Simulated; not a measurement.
## Os: pressure against volume scale

Results calculated with an electronic-structure code, not measured. Periodic Kohn-Sham DFT of a crystal at fixed atoms, scaled to volume_scale times the given cell; pressure positive in compression, energy less spherical unpolarised free atoms, largest_vzz the field gradient of largest size among the nuclei.

The cell before it is scaled or strained (space group Fm-3m, No. 225):
```
CELL_PARAMETERS angstrom
0.00000 1.94500 1.94500
1.94500 0.00000 1.94500
1.94500 1.94500 0.00000
ATOMIC_POSITIONS crystal
Os 0.00000 0.00000 0.00000
```

Settings of every row: method frozen-core PAW; functional PBE; relativity scalar; k mesh 14x14x14; filling fermi-dirac; smearing width 0.03 eV; wave cutoff 420 eV; paw set soft_2.

Atom start moment: 0 on all atoms.

Limits: no spin-orbit coupling on heavy atoms.

```
row  volume scale  V (Å³/atom)  pressure (GPa)
  1        0.9405        13.84          15.153
  2          0.97       14.274           1.867
  3             1       14.716          -9.448
  4          1.03       15.157               ?
  5          1.06       15.599         -26.763
```

Question: what pressure should row 4 give?

Worked fit of pressure. Take u = (V_r/V)^(2/3) − 1 with V_r = 14.495 Å³ an atom, which is twice the finite (Eulerian) strain; such expansions in the strain, on which the Birch-Murnaghan equation of state is built, carry the rest volume and the bulk modulus. The shown rows have u = 0.03131, 0.0103, -0.01004, -0.04776. Least squares give pressure = −4.039 + 558.411 × u + 1731.67 × u² GPa; a straight line predicts inner rows, each left out in turn, worse (root mean square 1.7 against 0.059 GPa). The rows lie off it by 0.011, -0.029, 0.023, -0.004 (root mean square 0.019 GPa). The pressure vanishes at u = 0.0071, or V = 14.34 Å³ an atom, and there the bulk modulus at fixed shape and fractions is B = −V dP/dV = (2/3)(1 + u) dP/du = 391 GPa. The withheld row has u = -0.02933, so the fit gives −4.039 + 558.411 × (-0.02933) + 1731.67 × (-0.02933)² = -18.928 GPa.

The calculation gave -18.894 GPa. The fit lies 0.034 GPa (0.081 % of the column's range) below it; its largest miss of a shown row is 0.029 GPa.

Cost: 5 timed runs behind this took 1.9 to 5.3 s of wall time each (median 1.9 s), on one thread of Arm Neoverse V2. Launch command: `dft run input.yaml --threads 1 --pin off --max-ram 2048MiB --backend cpu --events-out ev --progress --plain --runs-dir out`. The hosts were shared with other jobs. The program was a development build.
